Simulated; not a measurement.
**Debugging a calculation of NbP₂**

The input below was meant for crystalline NbP₂, with PBEsol, plane waves and PAW.

```yaml
crystal:
  lattice:
    - [4.4440017392, -1.6518649596, 0.0]
    - [4.4440017392, 1.6518649596, 0.0]
    - [-3.6822424675, 0.0, 6.6228937678]
  atoms:
    - { symbol: Nb, position: [0.84014981, 0.84014981, 0.79883344] }
    - { symbol: Nb, position: [0.15985019, 0.15985019, 0.20116656] }
    - { symbol: P, position: [0.59729157, 0.59729157, 0.90151873] }
    - { symbol: P, position: [0.40270843, 0.40270843, 0.09848127] }
    - { symbol: P, position: [0.13267672, 0.13267672, 0.52639047] }
    - { symbol: P, position: [0.86732328, 0.86732328, 0.47360953] }
basis:
  ecutwfc: 420
kpoints:
  mp_grid: { grid: [12, 12, 6] }
hamiltonian:
  xc: pbesol
scf:
  occupations: { method: gaussian, width: 0.1 }
  n_extra_bands: 0
output:
  forces: true
  stress: true
  eigenvalues: true
```

Command:

```bash
dft run input.yaml --threads 1 --pin off --max-ram 2560MiB --backend cpu --events-out ev --progress --plain --runs-dir out
```

The program printed:

```text
Error: inconsistent input (scf.n_extra_bands, scf.occupations.method): n_bands = 23 leaves no empty band above the 23 bands per channel that the deck's 46 electrons occupy, and the occupations search for the Fermi level (a smearing at a finite width, or tetrahedra): a level found among occupied bands alone can fill a metal as an insulator …
```

Task: What is wrong, and how is it cured?

Result: The fault is no empty bands beside a smearing. A smearing spreads electrons over states above the Fermi level, and these must be among the bands solved. The cure is more bands.

Fix:

```diff
 scf:
-  n_extra_bands: 0
```

With the mended input the run converges and gives a pressure of -5.49 GPa, a largest force of 0.319 eV/Å, no gap.

The mended run took 36 s on 1 thread of Intel(R) Xeon(R) Processor @ 2.70GHz (shared host), peak memory 0.73 GiB.